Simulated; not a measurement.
This script for an all-electron LAPW single point of Au, space group Fm-3m with the program's Python interface holds a mistake.

`lapw.py`
```python
# -*- coding: utf-8 -*-
"""All-electron LAPW single point of Au."""

from collections import Counter
import json

import dft as az


def main():
    crystal = (
        az.Lattice.of((0.0, 2.035, 2.035), (2.035, 0.0, 2.035), (2.035, 2.035, 0.0))
        .atom("Au", (0.0, 0.0, 0.0))
    )

    job = crystal.calculation()
    job = job.functional(az.Functional.PBE)
    job = job.kpoints(density=3.4)
    job = job.occupations("fixed")
    job = job.scf(max_iterations=50)
    job = job.pseudopotentials("all_electron", lapw=True, basis_error=0.002)
    job = job.forces()
    result = job.run(events_out="events.ndjson")
    data = result.report
    with open("events.ndjson") as stream:
        kinds = Counter(json.loads(line)["event"] for line in stream)
    print("events:", {kind: kinds[kind] for kind in ("scf_iter", "scf_done", "notice", "finished")})

    print("%-22s %14.5f eV" % ("F = E - TS", data["free_energy_ev"]))
    print("%-22s %14.5f eV" % ("E", data["internal_energy_ev"]))
    print("%-22s %14.5f eV" % ("Harris-Foulkes", data["harris_foulkes_ev"]))
    print("%-22s %14.5f eV" % ("Fermi level", data["fermi_energy_ev"]))

    # forces, one row an atom
    print("forces (eV/A)")
    for site, force in zip(result.lattice.sites, data["forces_ev_ang"]):
        print(f"  {site.symbol:2s} {force[0]:9.4f} {force[1]:9.4f} {force[2]:9.4f}")

    errors = data["lapw_basis_errors"]
    print(f"estimated basis error {1000 * errors['total_ev_per_atom']:.3f} meV/atom, target {1000 * errors['basis_error_target_ev_per_atom']:.3f}")
    for sphere in errors["spheres"]:
        print(f"  {sphere['species']:2s} muffin-tin radius {sphere['muffin_tin_radius_ang']:.3f} A, core shells {sphere['core_shells']}")


if __name__ == "__main__":
    main()
```

```console
$ python lapw.py
Traceback (most recent call last):
  File "lapw.py", line 46, in <module>
    main()
    ~~~~^^
  File "lapw.py", line 23, in main
    result = job.run(events_out="events.ndjson")
  ...
dft.RefusalError: inconsistent input (scf.occupations.method, magnetization): a σ = 0 step fill (method: fixed, or a smearing width below the step floor) cannot realise an odd electron count (43) without a locked total moment — the per-k integer fill puts the same N_el/2 bands in each spin channel; set magnetization.spin_polarized: true with magnetization.spin_locking.lock_magnetization: hard and an odd magnetization.initial_magnetization (the unpaired electron then fills one channel), or use a smearing method with a finite width, such as fermi_dirac
$ echo $?
1
```
(Library frames cut from the traceback.)

What is wrong, and how is it mended?

The fault: fixed occupations with an odd electron count and no spin, which leaves one band half filled. The correction:

```diff
--- before
+++ after
@@ -18,3 +18,3 @@
     job = job.kpoints(density=3.4)
-    job = job.occupations("fixed")
+    job = job.occupations(az.OccupationsMethod.FERMI_DIRAC, width=50 * az.meV)
     job = job.scf(max_iterations=50)
```

After the fix:

```console
$ python lapw.py
events: {'scf_iter': 6, 'scf_done': 1, 'notice': 3, 'finished': 1}
F = E - TS              -517224.83219 eV
E                       -517224.82778 eV
Harris-Foulkes          -517224.83219 eV
Fermi level                  25.54254 eV
forces (eV/A)
  Au    0.0000    0.0000    0.0000
estimated basis error 0.379 meV/atom, target 2.000
  Au muffin-tin radius 1.439 A, core shells 8
```

Reading the output:
- All-electron totals depend on functional, relativistic treatment and basis; only differences at equal settings carry meaning.
- The mesh is modest for a metal, so energies can be off by several to tens of meV an atom and pressures by half a GPa or more; differences at equal mesh fare better.
- Only differences from the Fermi energy are physical; the zero of the scale is a convention.
- Of the deposited cell: the entry's cell lengths or inner coordinates differ somewhat from later room-temperature determinations.
- Spin-orbit coupling, which matters for elements this heavy, is left out.
- By the engine's processor time: 4.8 s on 1 thread of Intel(R) Xeon(R) Processor @ 2.30GHz, with other jobs on the host, peak memory 0.43 GiB.

(A comment or docstring line of the script was reworded after the run, the code is as it ran.)
